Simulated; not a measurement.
Wanted: the native input for a run.

```yaml
Task: single point
Functional: PBE
Potentials_or_basis: built-in PAW
Cutoff: 300 eV
Density_cutoff: 1200 eV
k_mesh: 11 × 11 × 11
Occupations: fermi-dirac, width 0.05 eV
Spin: no spin polarisation
```

CuO:

```
CELL_PARAMETERS angstrom
0.00000 2.11656 2.11656
2.11656 0.00000 2.11656
2.11656 2.11656 0.00000
ATOMIC_POSITIONS crystal
Cu 0.02950 0.02810 0.90803
O 0.47050 0.47190 0.59197
```

The cell comes from a database or a generator and needn't be the stable form of this composition.

One way to write it, as run:

input.yaml

```yaml
crystal:
  lattice:
    - [0.0, 2.11656, 2.11656]
    - [2.11656, 0.0, 2.11656]
    - [2.11656, 2.11656, 0.0]
  atoms:
    - { symbol: Cu, position: [0.02949772, 0.02810087, 0.90802599] }
    - { symbol: O, position: [0.47050228, 0.47189913, 0.59197401] }
hamiltonian:
  xc: pbe
  pseudopotentials: { kind: paw }
kpoints:
  mp_grid: { grid: [11, 11, 11] }
scf:
  occupations: { method: fermi_dirac, width: 0.05 }
basis:
  ecutwfc: "300 eV"
output:
  forces: true
  stress: true
  eigenvalues: true
```

Potentials or basis: built-in PAW.

Command:

```console
$ dft run input.yaml --threads 2 --pin off --max-ram 5632MiB --backend cpu --events-out ev --progress --plain --runs-dir out
```

Results of the run:

```yaml
Pressure: 17.8 GPa
Largest_force: 0.841 eV/Å
Band_gap_on_the_k_mesh: none (metal or under the smearing width)
```

Caveat: so large a pressure means that the cell lies far from this level's equilibrium, or that cutoff or potentials fall short; the pressure holds a Pulay correction of +44.0 GPa for the finite cutoff; an odd number of electrons without spin polarisation forces a metal; a magnetic or distorted state may lie lower; the run has no spin polarisation; semilocal functionals often make such compounds metallic where correlation or magnetic order opens a gap, which also shifts bond lengths; the cutoff lies under the one recommended for these potentials.

It took 6.6 s on 2 threads of Arm Neoverse V1 (shared host), peak memory 0.44 GiB.
